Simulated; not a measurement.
Wanted: the native input for a run.

* Task: single point
* Functional: BLYP
* Potentials or basis: built-in PAW
* Cutoff: 420 eV (not typed: the program's choice for these potentials)
* k mesh: 11 × 11 × 11
* Occupations: fermi-dirac, width 0.1 eV
* Spin: no spin polarisation

TaP:

```xyz
4
Lattice="-1.6650 1.6650 5.6950 1.6650 -1.6650 5.6950 1.6650 1.6650 -5.6950" Properties=species:S:1:pos:R:3 pbc="T T T"
Ta    0.0000    1.6650    2.8475
Ta    0.0000    0.0000    0.0000
P     1.6650    0.0000    2.8475
P     0.0000    0.0000    5.6950
```

Measurements of this composition are mostly on another form, of space group No. 109.

One way to write it, as run:

input.yaml

```yaml
crystal:
  lattice:
    - [-1.665, 1.665, 5.695]
    - [1.665, -1.665, 5.695]
    - [1.665, 1.665, -5.695]
  atoms:
    - { symbol: Ta, position: [0.75, 0.25, 0.5] }
    - { symbol: Ta, position: [0.0, 0.0, 0.0] }
    - { symbol: P, position: [0.25, 0.75, 0.5] }
    - { symbol: P, position: [0.5, 0.5, 0.0] }
hamiltonian:
  xc: blyp
  pseudopotentials: { kind: paw }
kpoints:
  mp_grid: { grid: [11, 11, 11] }
scf:
  occupations: { method: fermi_dirac, width: 0.1 }
output:
  forces: true
  stress: true
  eigenvalues: true
```

Potentials or basis: built-in PAW.

Launch:

```sh
$ dft run input.yaml --threads 2 --pin off --max-ram 5632MiB --backend cpu --events-out ev --progress --plain --runs-dir out
```

Results of the run:

```yaml
Pressure: 27.6 GPa
Band_gap_on_the_k_mesh: none (metal or under the smearing width)
```

Caveat: so large a pressure means that the cell lies far from this level's equilibrium, or that cutoff or potentials fall short; the PAW data sets come from PBE, with cores solved anew for the run's functional, which leaves a small shift of forces and pressure.

Run time: 5.8 s on 2 threads of Arm Neoverse V2, with other jobs on the host, peak memory 0.43 GiB.
